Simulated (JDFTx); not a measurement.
Write the native input for JDFTx 1.7.0 (patched build) that does the following.

```
Task                                    : single point
Functional                              : PBEsol
Potentials or basis                     : PseudoDojo-SR-PBEsol-0.4.1-standard with smoothed tails
Cutoff                                  : 1388 eV
Density cutoff                          : 11102 eV
k mesh                                  : 6 × 6 × 6
Occupations                             : fermi-dirac, width 0.05 eV
Spin                                    : no spin polarisation
Local potential set to -Z/r beyond      : 6 bohr
Bands                                   : 33
Density cutoff over wavefunction cutoff : 8
Max SCF steps                           : 100
SCF threshold on the energy             : 1e-09 Ha
Solver of the electrons                 : scf
Further solve for the empty bands       : yes
```

The system is CsCdF3.

```
CELL_PARAMETERS angstrom
4.48681 0.00000 0.00000
0.00000 4.48681 0.00000
0.00000 0.00000 4.48681
ATOMIC_POSITIONS crystal
Cs 0.00000 0.00000 0.00000
Cd 0.50000 0.50000 0.50000
F 0.50000 0.50000 0.00000
F 0.50000 0.00000 0.50000
F 0.00000 0.50000 0.50000
```

The cell is a database's computed one.

One way to write it, as run:

CsCdF3.in

```
lattice \
    8.4788433582     0.0000000000     0.0000000000 \
    0.0000000000     8.4788433582     0.0000000000 \
    0.0000000000     0.0000000000     8.4788433582
coords-type Lattice
ion Cs     0.0000000000     0.0000000000     0.0000000000 1
ion Cd     0.5000000000     0.5000000000     0.5000000000 1
ion F      0.5000000000     0.5000000000     0.0000000000 1
ion F      0.5000000000     0.0000000000     0.5000000000 1
ion F      0.0000000000     0.5000000000     0.5000000000 1

ion-species pseudo/Cs.upf
ion-species pseudo/Cd.upf
ion-species pseudo/F.upf
elec-cutoff 51 408
elec-ex-corr gga-PBEsol
kpoint-folding 6 6 6
elec-smearing Fermi 0.0018374661
elec-n-bands 33
electronic-SCF nIterations 100 energyDiffThreshold 1e-09
electronic-minimize nIterations 30 energyDiffThreshold 1e-7
converge-empty-states yes
forces-output-coords Cartesian

dump-name run.$VAR
dump End Ecomponents EigStats BandEigs Kpoints Forces Stress ElecDensity Dtot KEdensity
```

Potentials or basis: PseudoDojo-SR-PBEsol-0.4.1-standard with smoothed tails.

Command:

```bash
$ jdftx -c 1 -i CsCdF3.in -o CsCdF3.out
```

It gave:

| Item | Value |
| --- | --- |
| Pressure | -1.1 GPa |
| Band gap on the k mesh | 3.23 eV, indirect (least direct gap 4.31 eV) |
| Loewdin charges | Cs +0.82; Cd +1.55; F -0.71 e |

Caveat: the empty levels aren't tightly converged; spin-orbit coupling is left out, which moves the levels of the heavy elements.

It took 6.3 min on 1 thread of Intel(R) Xeon(R) 6975P-C (Granite Rapids), with other jobs on the host, peak memory 0.49 GiB.
